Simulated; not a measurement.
Runs of the program on Si. It takes space group P6/mmm (No. 191, hexagonal). Conventional cell: a = 2.621 Å, b = 2.621 Å, c = 2.466 Å, α = 90.00°, β = 90.00°, γ = 120.00°. Si (site symmetry 6/mmm) is surrounded by 8 Si at 2.47 to 2.62 Å. This isn't the form of Si at room conditions, which is diamond.

```csv
task,level,cell,k mesh,atoms under strain,gap on the mesh (eV),pressure (GPa),relaxed volume (Å³/atom)
relaxation of cell and atoms,BLYP+D4,relaxed,12 × 12 × 11,-,none,0.0,14.87
phonons,LDA,as given,9 × 9 × 8,-,none,-,-
elastic constants,LDA,as given,9 × 9 × 8,relaxed,none,(a),-
relaxation of cell and atoms,BLYP+D3(BJ),relaxed,12 × 12 × 11,-,none,0.0,14.65
```

Alike in all rows: potentials or basis built-in PAW; no spin polarisation; cutoff (eV) 420; smearing fermi-dirac 0.05 eV.

**Question.** Fill in the values left out.

**Answer.** (a) -1.7.

Caveats: the PAW data sets come from PBE, with cores solved anew for the run's functional, which leaves a small shift of forces and pressure; the plane-wave basis is chosen anew once the cell has moved, so the energies of steps on either side of that aren't comparable (some runs); pairwise dispersion overbinds metals, which lowers pressure and volume (some runs); the elastic tensor has a negative eigenvalue, so either the cell is unstable as it stands or the mesh is too thin (some runs).

A gap of «none» marks a metal or a gap under the smearing width.

Runs at the PBE level aren't shown here.

Wall time of the runs: LDA phonon run, 1.6 s; BLYP+D3(BJ) cell relaxation, 2.6 s; BLYP+D4 cell relaxation, 3 s; LDA elastic-constant run, 3.6 s. They ran on 2 threads of Arm Neoverse V1. Launch command: `dft run input.yaml --threads 2 --pin off --max-ram 5632MiB --backend cpu --events-out ev --progress --plain --runs-dir out`. The times give a sense of scale, and aren't a controlled comparison. The hosts were shared, and the program was a development build.
